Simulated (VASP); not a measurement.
The system is LiHg.

```
Hg Li
1.0
     3.28700    0.00000    0.00000
     0.00000    3.28700    0.00000
     0.00000    0.00000    3.28700
Hg Li
1 1
Cartesian
  1.6435 1.6435 1.6435
  0.0000 0.0000 0.0000
```

* Program: VASP 6.6.1
* Task: relaxation of cell and atoms
* Functional: revPBE
* Potentials or basis: VASP PAW PBE potentials, release 64 (Hg, Li_sv)
* Cutoff: 600 eV
* k mesh: 8 × 8 × 8
* Occupations: fermi-dirac, width 0.05 eV
* Spin: no spin polarisation

At the start: pressure 3.7 GPa; volume 17.76 Å³/atom.

Problem. Where does the relaxation end?

Solution. Over 3 steps the energy falls by 21.6 meV/atom and the volume is 19.76 Å³/atom (+11.3 %); space group Pm-3m (No. 221, to 0.05 Å).

Step by step:
| step | energy change (eV) | largest force (eV/Å) | pressure (GPa) | volume (Å³) |
| --- | --- | --- | --- | --- |
| 1 | 0.0000 | 0.0000 | 3.71 | 35.51 |
| 2 | -0.0347 | 0.0000 | 1.49 | 37.67 |
| 3 | -0.0432 | 0.0000 | 0.05 | 39.51 |

Final structure:
```
Hg Li
1.0
     3.40606    0.00000    0.00000
     0.00000    3.40606    0.00000
     0.00000    0.00000    3.40606
Hg Li
1 1
Direct
  0.50000 0.50000 0.50000
  0.00000 0.00000 0.00000
```

Caveat: the cutoff is under 1.25 times the usual one of these potentials, so pressure, stress and relaxed cells hold a basis-set (Pulay) error; the PAW data sets were made with another functional, which shifts forces and pressure a little.

The revPBE cell relaxation behind this (2 atoms in its input) took 88 s (wall time) on one MPI rank of Intel Xeon Platinum 8375C (Ice Lake). The command was `mpirun -np 1 vasp_std > vasp.out`. The host was shared, so the time is rough.
